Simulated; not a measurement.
# Relaxation of La₂NiO₄, step by step

Computed with an electronic-structure code (plane waves, PAW, 420 eV cutoff): PBE+U (U_eff = 6.2 eV on Ni 3d), scalar-relativistic, collinear spin, Γ-centred 8×8×8 mesh, 0.05 eV Gaussian smearing; PAW files: the program's generated set soft_2.

The chain of runs began from a cell as deposited in COD, expanded in volume.

```yaml
crystal:
  lattice:
    - [-1.9444385855, 1.9444385855, 6.3625682611]
    - [1.9444385855, -1.9444385855, 6.3625682611]
    - [1.9444385855, 1.9444385855, -6.3625682611]
  atoms:
    - { symbol: La, position: [0.3625, 0.3625, 0.0] }
    - { symbol: La, position: [0.6375, 0.6375, 0.0] }
    - { symbol: Ni, position: [0.0, 0.0, 0.0], spin: 1.83 }
    - { symbol: O, position: [0.5, 0.0, 0.5] }
    - { symbol: O, position: [0.0, 0.5, 0.5] }
    - { symbol: O, position: [0.1797, 0.1797, 0.0] }
    - { symbol: O, position: [0.8203, 0.8203, 0.0] }
basis:
  ecutwfc: 420
  ecutrho_ratio: 4
kpoints:
  mp_grid: { grid: [8, 8, 8] }
hamiltonian:
  xc: pbe
  hubbard: { sites: [{ species: Ni, l: d, u_eff: 6.2 }] }
scf:
  occupations: { method: gaussian, width: 0.05 }
  lower_state_search: "off"
output:
  forces: true
  stress: true
  eigenvalues: true
  populations: true
magnetization:
  spin_polarized: true
relax:
  f_tol: 0.04
  max_steps: 40
  cell: { stress_tol: 0.4, fix: [volume] }
checkpoint:
  read: start.run
```

Launched as:
```sh
dft run input.yaml --threads 4 --pin off --max-ram 8192MiB --backend cpu --events-out ev --progress --plain --runs-dir out
```

Positions (Å) and forces (eV/Å) at the first step:

```xyz
7
Lattice="-1.944 1.944 6.363 1.944 -1.944 6.363 1.944 1.944 -6.363" Properties=species:S:1:pos:R:3:forces:R:3 pbc="T T T"
La    0.000    0.000    4.613    0.000    0.000    0.240
La    0.000    0.000    8.112    0.000    0.000   -0.240
Ni    0.000    0.000    0.000    0.000    0.000    0.000
O     0.000    1.944    0.000    0.000    0.000    0.000
O     1.944    0.000    0.000    0.000    0.000    0.000
O     0.000    0.000    2.287    0.000    0.000   -0.014
O     0.000    0.000   10.438    0.000    0.000    0.014
```

Question: Where does the relaxation end?

Answer: After 6 further evaluations the energy is 3.7 meV/atom lower and the largest force component 0.002 eV/Å; space group I4/mmm. The volume was held, and the pressure there is 1.6 GPa, so this isn't the equilibrium cell, whose volume is 13.9 against 13.7 Å³/atom here.
```xyz
7
Lattice="-1.962 1.962 6.251 1.962 -1.962 6.251 1.962 1.962 -6.251" Properties=species:S:1:pos:R:3 pbc="T T T"
La    0.000    0.000    4.543
La    0.000    0.000    7.959
Ni    0.000    0.000    0.000
O     0.000    1.962    0.000
O     1.962    0.000    0.000
O     0.000    0.000    2.242
O     0.000    0.000   10.259
```

The course:

```tsv
step	E − E(end) (meV/atom)	largest force component (eV/Å)	P (GPa)	a (Å)	b (Å)	c (Å)	accepted
1	3.74	0.240	1.46	6.931	6.931	6.931	yes
2	13.29	1.478	2.04	6.853	6.853	6.853	no
3	1.18	0.066	1.42	6.889	6.889	6.889	yes
4	0.54	0.116	1.44	6.856	6.856	6.856	yes
5	0.24	0.056	1.54	6.847	6.847	6.847	yes
6	0.17	0.002	1.62	6.839	6.839	6.839	yes
7	0.00	0.002	1.64	6.839	6.839	6.839	yes
```

Late in the path the plane-wave basis is renewed for the changed cell, which shifts energy and pressure at the same geometry (Pulay error), so rows before the renewal hold an offset.

The run read the state of its open shells from an earlier run, which isn't shown.

Step 4 in full:

```xyz
7
Lattice="-1.959 1.959 6.271 1.959 -1.959 6.271 1.959 1.959 -6.271" Properties=species:S:1:pos:R:3:forces:R:3 pbc="T T T"
La    0.000    0.000    4.562    0.000    0.000   -0.116
La    0.000    0.000    7.980    0.000    0.000    0.116
Ni    0.000    0.000    0.000    0.000    0.000    0.000
O     0.000    1.959    0.000    0.000    0.000    0.000
O     1.959    0.000    0.000    0.000    0.000    0.000
O     0.000    0.000    2.239    0.000    0.000    0.116
O     0.000    0.000   10.303    0.000    0.000   -0.116
```

It ran for 4.8 min on 4 threads of AMD EPYC (Zen 3), on a shared host, peak memory 0.96 GiB.

Open d and f shells can converge to several self-consistent states; this is the one that the run reached. For elements this heavy, spin–orbit coupling would shift levels and gaps; it isn't included here. Site moments are of spin, integrated over atomic spheres. Only parallel moments were tried, so the real magnetic order may be another. The k-mesh is coarse, so small energy differences aren't converged.
